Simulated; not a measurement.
## SbRh polymorphs, one row open

Theory: DFT PBE, scalar-relativistic, plane waves, PAW. Settings: cutoff 420 eV, Γ-centred meshes spaced at most about 0.3 Å⁻¹, and about 0.25 Å⁻¹ or finer for metals (2π included), Gaussian smearing. No spin polarisation.

These are static total energies at zero pressure. Rows are sorted by volume; energies count from the lowest form computed. Coordination counts Sb atoms around Rh (those within 1.25 times the shortest such distance or 1.15 times the sum of covalent radii; a plus sign parts nearer from farther groups).

| row | form | source | atoms | coordination | V (Å³/atom) | gap on mesh (eV) | ΔE (meV/atom) |
| --- | --- | --- | --- | --- | --- | --- | --- |
| 1 | caesium chloride type, Pm-3m | invented | 2 | Rh 8 | 18.1 | 0 | 342 |
| 2 | P4/nmm | invented | 4 | Rh 6 | 18.7 | 0 | 116 |
| 3 | AuCd (B19) type, Pmma | invented | 4 | Rh 6+2 | 18.8 | 0 | 331 |
| 4 | MnP type, Pnma | COD | 8 | Rh 6 | 19.0 | 0 | 0 |
| 5 | rock salt type, Fm-3m | invented | 2 | Rh 6 | 19.9 | 0 | ? |

The cell of row 5:

Space group Fm-3m (No. 225). a = 5.422 Å, b = 5.422 Å, c = 5.422 Å, α = 90.00°, β = 90.00°, γ = 90.00°
| atom | site | symmetry | x | y | z |
| --- | --- | --- | --- | --- | --- |
| Sb | 4a | m-3m | 0.0000 | 0.0000 | 0.0000 |
| Rh | 4b | m-3m | 0.5000 | 0.0000 | 0.0000 |

Task: How far above the lowest form does the open row lie?

Result: 0.38 eV/atom, which puts it above row 1, the highest in the table. Counting Sb atoms around Rh, row 5 and the lowest form (row 4) both have Rh 6.

The lowest form is a structure that the Crystallography Open Database (COD) lists.

These runs have no spin–orbit coupling, which can matter for Sb. Cells relaxed within their symmetry can be saddle points. Some candidate types were left out of the draw beforehand, so a known form may be missing.
